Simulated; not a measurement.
Crystal: MnS.

```xyz
2
Lattice="0.0000 2.6045 2.6045 2.6045 0.0000 2.6045 2.6045 2.6045 0.0000" Properties=species:S:1:pos:R:3 pbc="T T T"
Mn    0.0000    0.0000    0.0000
S     2.6045    2.6045    2.6045
```

| Quantity | Value |
| --- | --- |
| Program | unnamed code |
| Task | relaxation of cell and atoms |
| Functional | LDA |
| Potentials or basis | all-electron LAPW, scalar-relativistic |
| Basis error allowed | 0.001 eV/atom |
| k mesh | 9 × 9 × 9 |
| Occupations | fermi-dirac, width 0.05 eV |
| Spin | collinear spin, ferromagnetic start |
| Starting moments | [4.0, 0.0] μB |

At the start: volume 17.67 Å³/atom.

Q: Where does the relaxation end?

A: Over 7 steps the energy falls by 176.6 meV/atom and the volume is 13.87 Å³/atom (-21.5 %); space group Fm-3m (No. 225, to 0.05 Å); moment 3.63 μB per cell.

The path:
```
step  energy change (eV)  largest force (eV/Å)  volume (Å³)
   1              0.0000                0.0000        35.33
   2             -0.2735                0.0000        30.97
   3             -0.3360                0.0000        26.48
   4             -0.3528                0.0000        27.93
   5             -0.3531                0.0000        27.77
   6             -0.3532                0.0000        27.73
   7             -0.3533                0.0000        27.73
```

Final structure:
```xyz
2
Lattice="0.0000 2.4024 2.4024 2.4024 0.0000 2.4024 2.4024 2.4024 0.0000" Properties=species:S:1:pos:R:3 pbc="T T T"
Mn    0.0000    0.0000    0.0000
S     2.4024    2.4024    2.4024
```

Caveat: the volume moved by over 15 %; the volume moved by -22 % from the deposited cell, more than functionals usually miss; a cell with one magnetic atom can't hold antiferromagnetic order, which such compounds often take.

The LDA cell relaxation behind this (2 atoms in its input) took 33 s on 2 threads of Arm Neoverse V2, with a peak memory of 0.41 GiB. Launch command: `dft run input.yaml --threads 2 --pin off --max-ram 6144MiB --backend cpu --events-out ev --progress --plain --runs-dir out`. The host was shared, and the program was a development build.
